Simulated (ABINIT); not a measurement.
Runs of ABINIT 10.8.3 (patched build) on MgSe. The structure is cubic, space group F-43m (No. 216). The conventional cell has a = 5.938 Å, b = 5.938 Å, c = 5.938 Å, α = 90.00°, β = 90.00°, γ = 90.00°. Around Se (site symmetry -43m) lie 4 Mg at 2.57 Å. Mg (site symmetry -43m) has 4 Se at 2.57 Å as nearest neighbours. The cell comes from a database or a generator and needn't be the stable form of this composition.

| task | level | potentials or basis | cutoff (eV) | fine-grid cutoff | gap on the mesh (eV) | pressure (GPa) | V0 of scaled cells (Å³/atom) | B0 (GPa) |
| --- | --- | --- | --- | --- | --- | --- | --- | --- |
| band structure | r2SCAN | JTH PAW PBE v2.0 | 626 | 1224.51 eV | 3.36 | 0.3 | - | - |
| band structure | PBEsol | JTH PAW PBE v2.0 | 517 | 1034.03 eV | 2.53 | -0.1 | - | - |
| band structure | TB-mBJ | JTH PAW LDA v2.0 | 626 | 1224.51 eV | 4.19 | - | - | - |
| band structure | LDA | JTH PAW LDA v2.0 | 517 | 1034.03 eV | 2.40 | -1.7 | - | - |
| equation of state | LDA | JTH PAW LDA v2.0 | 517 | 1034.03 eV | - | - | 25.34 | (a) |
| equation of state | PBEsol | JTH PAW PBE v2.0 | 517 | 1034.03 eV | - | - | (b) | 47 |

Alike in all rows: no spin polarisation; cell as given; k mesh 8 × 8 × 8; smearing fermi-dirac 0.05 eV.

Q: Fill in the values left out.

A: (a) 53; (b) 26.16.

Caveats: the PAW data sets were made with another functional, which shifts forces and pressure a little (some runs); pressures at fixed basis lie under the slope of the energies (some runs); the constant c of TB-mBJ comes from the pseudo density here, which moves gaps by up to 0.3 eV between sets of potentials (some runs).

A k mesh can miss the band edges, and the runs leave out spin-orbit coupling on Se.

Wall-clock times with 2 atoms in the input: LDA band structure, 52 s; PBEsol band structure, 63 s; LDA equation of state, 78 s; PBEsol equation of state, 1.9 min; r2SCAN band structure, 5.1 min; TB-mBJ band structure, 8.1 min. They ran on one thread of Arm Neoverse V1. Launch command: `abinit run.abi > log 2>&1`. Each time covers all that its run computed. The hosts were shared with other jobs.
